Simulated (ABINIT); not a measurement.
# NbIn2S2 in ABINIT: work function with PBE

Aim: the work function of NbIn2S2 with PBE.

Program: ABINIT 10.8.3 (patched build). These are calculated values, not measurements. Logs are shortened: lines on timing, memory, paths and dates and some standing lists are left out, and cuts for length are marked. The log counts tension as positive stress, the text compression.

## Step 1: The undisturbed slab

The cell holds a slab with vacuum, 5 atoms: a = 3.339 Å, b = 3.339 Å, c = 23.746 Å, α = 90.00°, β = 90.00°, γ = 120.00°.

## Step 2: Work function, PBE

Contents of run.abi:

```
# Pseudopotentials
pp_dirpath "./"
pseudos "In.GGA_PBE-JTH.xml, S.GGA_PBE-JTH.xml, Nb.GGA_PBE-JTH.xml"

# Structure
acell 3*1.0
rprim
     6.3095321401     0.0000000000     0.0000000000
    -3.1547660700     5.4642151068     0.0000000000
     0.0000000000     0.0000000000    44.8726949323
ntypat 3
znucl 49 16 41
natom 5
typat 1 2 3 2 1
xred
     0.3333333400     0.6666666700     0.3213112200
     0.3333333400     0.6666666700     0.4347743300
     0.6666666700     0.3333333400     0.5000000000
     0.3333333400     0.6666666700     0.5652256700
     0.3333333400     0.6666666700     0.6786887800
chkprim 0
chksymtnons 0
tolsym 1.0e-6

# Plane-wave basis
ecut 22.0
pawecutdg 44.0
pawxcdev 0

# k points
kptopt 1
ngkpt 9 9 1
nshiftk 1
shiftk 0.0 0.0 0.0

# Exchange and correlation
ixc 11

# Bands and occupations
nband 31
occopt 3
tsmear 0.05 eV

# SCF cycle
nstep 120
tolvrs 1.0e-9

# Output
iomode 3
prtwf 0
prteig 0
prtebands 0
enunit 1
prtden 1
prtvha 1
prtvclmb 1
prtpot 1
```

Potentials or basis: JTH PAW PBE v2.0.

Started as:

```console
mpirun --bind-to none -np 4 abinit run.abi > log 2>&1
```

run.abo:

```text
.Version 10.8.3 of ABINIT
 Symmetries : space group P-6 m 2 (#187); Bravais hP (primitive hexag.)
================================================================================
 Values of the parameters that define the memory need of the present run
     intxc =       0    ionmov =       0      iscf =      17    lmnmax =      18
     lnmax =       6     mgfft =     192  mpssoang =       3    mqgrid =   13400
     natom =       5  nloc_mem =       2    nspden =       1   nspinor =       1
    nsppol =       1      nsym =      12    n1xccc =       1    ntypat =       3
    occopt =       3   xclevel =       2
       mpw =        7681          nfft =      172800          nkpt =          12
Pmy_natom=         2
 PAW method is used; the additional fine FFT grid is defined by:
   mgfftf=       270    nfftf =    432000
================================================================================
================================================================================

--------------------------------------------------------------------------------
------------- Echo of variables that govern the present computation ------------
--------------------------------------------------------------------------------
 -outvars: echo values of preprocessed input variables --------
            acell      1.0000000000E+00  1.0000000000E+00  1.0000000000E+00 Bohr
              amu      1.14820000E+02  3.20660000E+01  9.29063800E+01
          chkprim           0
      chksymtnons           0
             ecut      2.20000000E+01 Hartree
           enunit           1
              ixc          11
         kptrlatt        9    0    0      0    9    0      0    0    1
          kptrlen      5.67857892E+01
            natom           5
            nband          31
            ngfft          30      30     192
          ngfftdg          40      40     270
             nkpt          12
            nstep         120
             nsym          12
           ntypat           3
           occopt           3
        pawecutdg      4.40000000E+01 Hartree
         pawxcdev           0
        prtebands           0
           prteig           0
           prtpot           1
         prtvclmb           1
           prtvha           1
            prtwf           0
            rprim      6.3095321401E+00  0.0000000000E+00  0.0000000000E+00
                      -3.1547660700E+00  5.4642151068E+00  0.0000000000E+00
                       0.0000000000E+00  0.0000000000E+00  4.4872694932E+01
          spgroup         187
           tolsym      1.00000000E-06
           tolvrs      1.00000000E-09
           tsmear      1.83746611E-03 Hartree
            typat      1  2  3  2  1
           useylm           1
           xangst      1.7640226939E-11  1.9276920913E+00  7.6297301263E+00
                       1.7640226939E-11  1.9276920913E+00  1.0323980606E+01
[... 205 lines left out ...]
    3     -0.00000000000000    -0.00000000000000     0.00000000000000
    4      0.00000000000000     0.00000000000000     0.05202272200858
    5     -0.00000000000000    -0.00000000000000     0.13830204285356
 frms,max,avg= 5.3955313E-02 1.3830204E-01   0.000E+00  0.000E+00  0.000E+00 e/A
 length scales=  1.000000000000  1.000000000000  1.000000000000 bohr
              =  0.529177210544  0.529177210544  0.529177210544 angstroms
 Fermi (or HOMO) energy (eV) =   1.66358   Average Vxc (eV)=  -5.61736
 Eigenvalues (   eV  ) for nkpt=  12  k points:
 kpt#   1, nband= 31, wtk=  0.01235, kpt=  0.0000  0.0000  0.0000 (reduced coord)
 -53.53461  -29.66979  -29.48139  -29.48139  -13.25004  -13.09787  -12.90913  -12.90913
 -12.90912  -12.90912  -12.75697  -12.75697  -12.75695  -12.75695  -12.67728  -11.69485
  -6.27770   -5.69823   -3.82642   -1.38743   -1.35368   -1.35368   -0.40304   -0.40304
   0.88172    3.05345    3.31688    3.93499    3.93499    4.02266    4.02266
 prteigrs : prtvol=0 or 1, do not print more k-points.

--- !EnergyTerms
iteration_state     : {dtset: 1, }
comment             : Components of total free energy in Hartree
kinetic             :  5.00300327338187E+01
hartree             :  5.68587705535428E+02
xc                  : -2.91133294596101E+01
Ewald energy        :  3.79478295153028E+02
psp_core            :  2.42047026488702E+00
local_psp           : -1.20662512588967E+03
PAW spherical_terms :  4.08396620007812E+01
internal            : -1.94382289661337E+02
'-kT*entropy'       : -6.33604455841541E-04
total_energy        : -1.94382923265792E+02
total_energy_eV     : -5.28942880460837E+03
...

--- !EnergyTermsDC
iteration_state     : {dtset: 1, }
comment             : '"Double-counting" decomposition of free energy'
band_energy         : -2.29578630393334E+01
Ewald energy        :  3.79478295153028E+02
psp_core            :  2.42047026488702E+00
xc_dc               : -5.72896838434139E+02
PAW spherical_terms :  1.95736280290534E+01
internal            : -1.94382308026504E+02
'-kT*entropy'       : -6.33604455841541E-04
total_energy_dc     : -1.94382941630960E+02
total_energy_dc_eV  : -5.28942930435004E+03
...

--- !EnergyTermsWithPAWCore
iteration_state     : {dtset: 1, }
comment             : 'Components of total free energy, including PAW core contributions'
Total energy        : -1.63819493135650E+04
Total energy DC     : -1.63819493319302E+04
Total energy (eV)   : -4.45775550233500E+05
Total energy DC (eV): -4.45775550733242E+05
...

 Cartesian components of stress tensor (hartree/bohr^3)
  sigma(1 1)= -4.43508379E-06  sigma(3 2)=  0.00000000E+00
  sigma(2 2)= -4.43507664E-06  sigma(3 1)=  0.00000000E+00
  sigma(3 3)= -2.83866335E-05  sigma(2 1)= -1.42758699E-14

-Cartesian components of stress tensor (GPa)         [Pressure=  3.6538E-01 GPa]
- sigma(1 1)= -1.30484670E-01  sigma(3 2)=  0.00000000E+00
- sigma(2 2)= -1.30484460E-01  sigma(3 1)=  0.00000000E+00
- sigma(3 3)= -8.35163591E-01  sigma(2 1)= -4.20010594E-10

== END DATASET(S) ==============================================================
================================================================================

 -outvars: echo values of variables after computation  --------
            acell      1.0000000000E+00  1.0000000000E+00  1.0000000000E+00 Bohr
           etotal     -1.9438294163E+02
            fcart     -8.3303220570E-27 -4.8095136930E-27 -2.6895465225E-03
                       1.2836889727E-26  7.4113817564E-27 -1.0116808702E-03
                      -9.0131353404E-27 -5.2037361268E-27  8.6736173799E-20
                       1.2836889727E-26  7.4113817564E-27  1.0116808702E-03
                      -8.3303220570E-27 -4.8095136930E-27  2.6895465225E-03
            rprim      6.3095321401E+00  0.0000000000E+00  0.0000000000E+00
                      -3.1547660700E+00  5.4642151068E+00  0.0000000000E+00
                       0.0000000000E+00  0.0000000000E+00  4.4872694932E+01
           strten     -4.4350837923E-06 -4.4350766424E-06 -2.8386633471E-05
                       0.0000000000E+00  0.0000000000E+00 -1.4275869922E-14
           xangst      1.7640226939E-11  1.9276920913E+00  7.6297301263E+00
                       1.7640226939E-11  1.9276920913E+00  1.0323980606E+01
                       1.6694303089E+00  9.6384605529E-01  1.1872803767E+01
                       1.7640226939E-11  1.9276920913E+00  1.3421626928E+01
                       1.7640226939E-11  1.9276920913E+00  1.6115877408E+01
             xred      3.3333333667E-01  6.6666667333E-01  3.2131122000E-01
                       3.3333333667E-01  6.6666667333E-01  4.3477433000E-01
                       6.6666667000E-01  3.3333334000E-01  5.0000000000E-01
                       3.3333333667E-01  6.6666667333E-01  5.6522567000E-01
                       3.3333333667E-01  6.6666667333E-01  6.7868878000E-01
 Calculation completed.
```

Wall time 88 s (4 MPI ranks of Arm Neoverse V2, shared host); peak memory 0.92 GiB.

What came out:

| Property | Result |
| --- | --- |
| Free energy | -5289.4293 eV |
| Largest force | 0.138 eV/Å |
| Band gap on the k mesh | none (metal or under the smearing width) |
| Valence electrons inside the program's atomic spheres | In 11.09; S 3.62; Nb 10.14 |
| Work function | 3.60 eV |

Forces in eV/Å, atoms in the order of the input:
```
In   0.000  0.000 -0.138
S    0.000  0.000 -0.052
Nb   0.000  0.000  0.000
S    0.000  0.000  0.052
In   0.000  0.000  0.138
```
